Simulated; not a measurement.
**Calculated gradients around a point defect for GaN with Ge replacing Ga**

Defect: Ge replacing Ga, cell charge +1, 48 atoms; a supercell of GaN (wurtzite type, P6_3mc) built from a structure deposited in the COD, with the ions relaxed around the defect (PBE).

```
Ge Ga N
1.0
     6.36000    0.00000    0.00000
    -4.77000    8.26188    0.00000
     0.00000    0.00000   10.33200
Ge Ga N
1 23 24
Direct
  0.16664 0.22235 0.99950
  0.16674 0.22231 0.49886
  0.16562 0.55695 0.00029
  0.16695 0.55564 0.49950
  0.16331 0.88622 0.00052
  0.16634 0.88872 0.49946
  0.66926 0.22552 0.00100
  0.66670 0.22229 0.49930
  0.66887 0.55559 0.00054
  0.66634 0.55537 0.49943
  0.66642 0.88695 0.00094
  0.66684 0.88888 0.49936
  0.33439 0.10971 0.24978
  0.33246 0.11101 0.74703
  0.33509 0.44686 0.24971
  0.33303 0.44402 0.74727
  0.33323 0.77774 0.25048
  0.33380 0.77811 0.74847
  0.83025 0.10982 0.24990
  0.83411 0.11110 0.74703
  0.83379 0.44493 0.25093
  0.83361 0.44477 0.74853
  0.83325 0.77760 0.25070
  0.83290 0.77754 0.74863
  0.16665 0.22221 0.18198
  0.16670 0.22225 0.68777
  0.16649 0.55563 0.18780
  0.16727 0.55551 0.68874
  0.16624 0.88867 0.18794
  0.16669 0.88915 0.68869
  0.66693 0.22256 0.18789
  0.66620 0.22164 0.68915
  0.66680 0.55535 0.18803
  0.66581 0.55518 0.68854
  0.66685 0.88881 0.18825
  0.66724 0.88946 0.68849
  0.33301 0.11139 0.43727
  0.32887 0.11421 0.93971
  0.33275 0.44379 0.43714
  0.32796 0.43755 0.93968
  0.33346 0.77790 0.43854
  0.33550 0.77949 0.93770
  0.83416 0.11152 0.43731
  0.84259 0.11446 0.93968
  0.83342 0.44439 0.43884
  0.83402 0.44483 0.93745
  0.83312 0.77757 0.43863
  0.83131 0.77648 0.93765
```

Atoms are numbered from 1 in the order listed; like atoms form one site, named after its first atom.

The defect sits at fractional position (0.1666, 0.2223, 0.9995).

The numbers come from a DFT calculation (PBE, plane waves and PAW, scalar-relativistic, 420 eV cutoff, Γ-centred 4×3×2 k-points, Fermi–Dirac smearing 0.01 eV, cell charge +1).

Conventions: |V_zz| ≥ |V_yy| ≥ |V_xx|, η = (V_xx − V_yy)/V_zz, C_Q = eQV_zz/h.

Moments used: Q(73Ge) = -196.0 mb; Q(14N) = 20.44 mb; Q(69Ga) = 171.0 mb.

The last gradient column comes from a run on the pure host: its own cell of 4 atoms at the same lattice, PBE, 12×12×7 k-points, ions relaxed with PBE. Small differences can come from the two k-meshes. Its pressure is 7 GPa.

Question: List the sites by distance from the defect with their parameters.

Answer: The run is not spin-polarised.

| site | atoms alike | distance (Å) | V_zz (10²¹ V/m²) | η | C_Q (MHz) | V_zz (η) in the pure host |
| --- | --- | --- | --- | --- | --- | --- |
| Ge | 1 | 0.00 | -0.49 | 0.28 | 2.32 | Ga 0.42 (0.00) |
| N40 | 1 | 1.88 | 2.52 | 0.08 | 1.25 | 0.024 (0.00) |
| N25 | 1 | 1.89 | 2.59 | 0.02 | 1.28 | 0.024 (0.00) |
| N44 | 1 | 1.89 | 2.53 | 0.17 | 1.25 | 0.024 (0.00) |
| N38 | 1 | 1.89 | 2.53 | 0.21 | 1.25 | 0.024 (0.00) |
| Ga7 | 1 | 3.18 | -3.48 | 0.21 | -14.4 | 0.42 (0.00) |
| Ga15 | 1 | 3.18 | 3.18 | 0.14 | 13.1 | 0.42 (0.00) |
| Ga13 | 1 | 3.18 | 2.96 | 0.17 | 12.2 | 0.42 (0.00) |
| Ga19 | 1 | 3.18 | 2.99 | 0.18 | 12.4 | 0.42 (0.00) |
| Ga16 | 1 | 3.19 | 3.96 | 0.07 | 16.4 | 0.42 (0.00) |
| Ga9 | 1 | 3.19 | 2.89 | 0.10 | 12.0 | 0.42 (0.00) |
| Ga20 | 1 | 3.19 | 4.13 | 0.09 | 17.1 | 0.42 (0.00) |
| Ga14 | 1 | 3.19 | 4.11 | 0.08 | 17.0 | 0.42 (0.00) |
| Ga6 | 1 | 6.07 | 0.85 | 0.79 | 3.52 | 0.42 (0.00) |
| N41 | 1 | 6.65 | 0.100 | 0.53 | 0.049 | 0.024 (0.00) |

The nearest sites are listed, then the nearest (where missing) and the farthest of each element, and those where the tensor moves most: 15 of 48 sites, with |V_zz| up to 3.18 on the others.

Against the pure host, among the host's own atoms, the gradient tensor moves most on Ga20 at 3.19 Å, by 3.71 along its most changed direction (V_zz from 0.42 to 4.13); on N41, the farthest listed (6.65 Å), it moves by 0.08. On Ga15, Ga13, Ga19 and Ga9 the largest value lies along another axis than in the host, so the two V_zz can't be compared directly.

The impurity has 4 N at 1.88–1.89 Å.

The defect repeats with the cell of 48 atoms, so it feels its images. Ga7, Ga6 and N41 lie about as near to a second image as to the first, so V_zz and η there (zeros too) aren't those beside a lone defect. The shape of the repeated cell lowers the symmetry of the defect's site from 3m to 1, so η and the spread among like neighbours partly reflect the cell. A uniform background compensates the cell's charge. The cell keeps the host's lattice, and with the defect in it the PBE pressure is 8 GPa (in a charged cell this depends on the convention for the mean potential).

The relaxation (6 steps) took 8.1 min of wall time (32 min of CPU time) and 4.3 GiB at its peak, on 4 threads of Arm Neoverse V1 (aarch64; 8 cores open to the job, memory cap 8.0 GiB, no GPU), a shared host with a load of 0.8 a core.
